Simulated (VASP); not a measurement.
Runs of VASP 6.6.1 on LuAs. It takes space group Fm-3m (No. 225, cubic). The conventional cell has a = 5.676 Å, b = 5.676 Å, c = 5.676 Å, α = 90.00°, β = 90.00°, γ = 90.00°. Lu (site symmetry m-3m) is surrounded by 6 As at 2.84 Å. As (site symmetry m-3m) is surrounded by 6 Lu at 2.84 Å. The cell is a database's computed one.

```tsv
task	level	cell	cutoff (eV)	smearing	gap on the mesh (eV)	pressure (GPa)	relaxed volume (Å³/atom)
relaxation of cell and atoms	AM05	relaxed	600	fermi-dirac 0.05 eV	none	0.0	22.19
single point	PBE	as given	520	gaussian 0.011 eV	none	1.2	-
relaxation of cell and atoms	PW91	relaxed	600	fermi-dirac 0.05 eV	none	0.0	(a)
band structure	AM05	as given	520	fermi-dirac 0.05 eV	-	-2.4	-
```

Alike in all rows: potentials or basis VASP PAW PBE potentials, release 64 (Lu, As); no spin polarisation; k mesh 8 × 8 × 8.

Q: Fill in the values left out.

A: (a) 23.20.

Caveats: the PAW data sets were made with another functional, which shifts forces and pressure a little (some runs); spin-orbit coupling is left out, which moves the levels of the heavy elements (some runs).

A k mesh can miss the band edges, and the runs leave out spin-orbit coupling on As, Lu.

A gap of «none» marks a metal or a gap under the smearing width.

Wall time of the runs with 2 atoms in the input: PBE single point, 36 s; PW91 cell relaxation, 76 s; AM05 cell relaxation, 99 s; AM05 band structure, 1.8 min. They ran on one MPI rank of Intel Xeon Platinum 8375C (Ice Lake). Launch command: `mpirun -np 1 vasp_std > vasp.out`. Each time covers all that its run computed. The hosts were shared with other jobs, which can slow a run.
